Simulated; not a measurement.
A relaxation computed with an electronic-structure code, from input to last step.

```yaml
crystal:
  lattice:
    - [-2.3775, 2.3775, 7.3655]
    - [2.3775, -2.3775, 7.3655]
    - [2.3775, 2.3775, -7.3655]
  atoms:
    - { symbol: Ba, position: [0.0, 0.0, 0.0] }
    - { symbol: Ba, position: [0.75, 0.25, 0.5] }
    - { symbol: Ge, position: [0.415, 0.415, 0.0] }
    - { symbol: Ge, position: [0.165, 0.665, 0.5] }
    - { symbol: Ge, position: [0.335, 0.835, 0.5] }
    - { symbol: Ge, position: [0.585, 0.585, 0.0] }
basis:
  ecutwfc: 420
kpoints:
  mp_grid: { grid: [10, 10, 10] }
hamiltonian:
  xc: pbe
scf:
  occupations: { method: gaussian, width: 0.1 }
output:
  forces: true
  stress: true
  eigenvalues: true
relax:
  adjacent_minimum: "off"
  f_tol: 0.01
  max_steps: 40
```

```bash
dft run input.yaml --threads 1 --pin off --max-ram 2560MiB --backend cpu --events-out ev --progress --plain --runs-dir out
```

Theory: DFT PBE, scalar-relativistic, plane waves, PAW.

Of 4 frames 3 are shown, positions in Å and forces in eV/Å; the SCF threshold varies from step to step.

```xyz
6
Lattice="-2.3775 2.3775 7.3655 2.3775 -2.3775 7.3655 2.3775 2.3775 -7.3655" Properties=species:S:1:pos:R:3:forces:R:3 pbc="T T T" step=1 free_energy_over_end_meV_per_atom=1.53
Ba    0.0000    0.0000    0.0000    0.0000    0.0000    0.0000
Ba    0.0000    2.3775    3.6827    0.0000    0.0000    0.0000
Ge    0.0000    0.0000    6.1134    0.0000    0.0000    0.2360
Ge    2.3775    0.0000    2.4306    0.0000    0.0000    0.2360
Ge    2.3775    0.0000    4.9349    0.0000    0.0000   -0.2360
Ge    0.0000    0.0000    8.6176    0.0000    0.0000   -0.2360
6
Lattice="-2.3775 2.3775 7.3655 2.3775 -2.3775 7.3655 2.3775 2.3775 -7.3655" Properties=species:S:1:pos:R:3:forces:R:3 pbc="T T T" step=2 free_energy_over_end_meV_per_atom=0.08
Ba    0.0000    0.0000    0.0000    0.0000    0.0000    0.0000
Ba    0.0000    2.3775    3.6827    0.0000    0.0000    0.0000
Ge    0.0000    0.0000    6.1281    0.0000    0.0000    0.0557
Ge    2.3775    0.0000    2.4454    0.0000    0.0000    0.0557
Ge    2.3775    0.0000    4.9201    0.0000    0.0000   -0.0557
Ge    0.0000    0.0000    8.6029    0.0000    0.0000   -0.0557
6
Lattice="-2.3775 2.3775 7.3655 2.3775 -2.3775 7.3655 2.3775 2.3775 -7.3655" Properties=species:S:1:pos:R:3:forces:R:3 pbc="T T T" step=4 free_energy_over_end_meV_per_atom=0.00
Ba    0.0000    0.0000    0.0000    0.0000    0.0000    0.0000
Ba    0.0000    2.3775    3.6827    0.0000    0.0000    0.0000
Ge    0.0000    0.0000    6.1325    0.0000    0.0000   -0.0009
Ge    2.3775    0.0000    2.4497    0.0000    0.0000   -0.0009
Ge    2.3775    0.0000    4.9158    0.0000    0.0000    0.0009
Ge    0.0000    0.0000    8.5985    0.0000    0.0000    0.0009
```

The run took 2.1 min on 1 thread of Arm Neoverse V2, with other jobs on the host, peak memory 0.77 GiB.